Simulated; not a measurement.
## TlCl (Pm-3m), a vibration from a frozen displacement

All numbers below come from DFT PBE+D3(BJ), scalar-relativistic, plane waves, PAW. Cutoff 420 eV, Γ-centred 6×6×6 k-points, Gaussian smearing of 0.05 eV. Spin–orbit coupling is left out, which matters for the heavy elements here. No spin polarisation. Energies are free energies at this smearing, counted from the undisturbed cell; pressure is positive in compression.

The undisturbed cell (relaxed at this level):

```
Tl Cl
1.0
    -3.91768    3.91768    3.91768
     3.91768   -3.91768    3.91768
     3.91768    3.91768   -3.91768
Tl Cl
4 4
Direct
  0.00000 0.50000 0.50000
  0.50000 0.00000 0.50000
  0.50000 0.50000 0.00000
  0.00000 0.00000 0.00000
  0.50000 0.50000 0.50000
  0.00000 0.00000 0.50000
  0.00000 0.50000 0.00000
  0.50000 0.00000 0.00000
```

Atom 5 (Cl) is moved by x along the Cartesian unit vector (0.577, -0.577, -0.577); the cell and all other atoms stay fixed. The cell's volume is 240.52 Å³; the moved atoms weigh 35.450 u together and the others 923.870 u. Some rows repeat others by symmetry and weren't run.

| x (Å) | ΔE (meV/cell) | total force on the moved atoms along the move (eV/Å) | pressure (GPa) |
| --- | --- | --- | --- |
| -0.1000 | 3.80 | 0.0783 | 0.0496 |
| -0.0900 | 3.06 | 0.0696 | 0.0368 |
| -0.0800 | 2.40 | 0.0613 | 0.0254 |
| -0.0700 | 1.83 | 0.0532 | 0.0155 |
| -0.0600 | 1.34 | 0.0452 | 0.0069 |
| -0.0500 | 0.93 | 0.0374 | -0.0003 |
| -0.0400 | 0.59 | 0.0298 | -0.0062 |
| -0.0300 | 0.33 | 0.0222 | -0.0107 |
| -0.0200 | 0.15 | 0.0147 | -0.0140 |
| 0.0000 | 0.00 | 0.0000 | -0.0165 |
| 0.0200 | 0.15 | -0.0147 | -0.0140 |
| 0.0300 | 0.33 | -0.0222 | -0.0107 |
| 0.0400 | 0.59 | -0.0298 | -0.0062 |
| 0.0500 | 0.93 | -0.0374 | -0.0003 |
| 0.0600 | 1.34 | -0.0452 | 0.0069 |
| 0.0700 | 1.83 | -0.0532 | 0.0155 |
| 0.0800 | 2.40 | -0.0613 | 0.0254 |
| 0.0900 | 3.06 | -0.0696 | 0.0368 |
| 0.1000 | 3.80 | -0.0783 | 0.0496 |

Problem. What frequency belongs to this motion?

Solution. The force constant is k = −dF/dx = 0.736 eV/Å², from the parabola through x = -0.0200, 0 and 0.0200. In every cell the moved atoms swing against the rest, so the mass is μ = m₁m₂/(m₁ + m₂) = 34.140 u, and ν̃ = 521.5 cm⁻¹ × √(|k|/μ) = 77 cm⁻¹. The pattern needn't be a normal mode: ν̃² is then a weighted mean of the squared nonzero frequencies at the zone centre of this cell, taken without macroscopic field, so it lies between the lowest and the highest of them.

Problem. How far does the harmonic law reach?

Solution. At x = -0.100 Å, kx²/2 = 3.68 meV against the computed 3.80 meV (+3.1 %): the well is still close to harmonic there.

Cost: 10 runs of about 3.9 core-minutes in all, on Arm Neoverse V1 (shared hosts).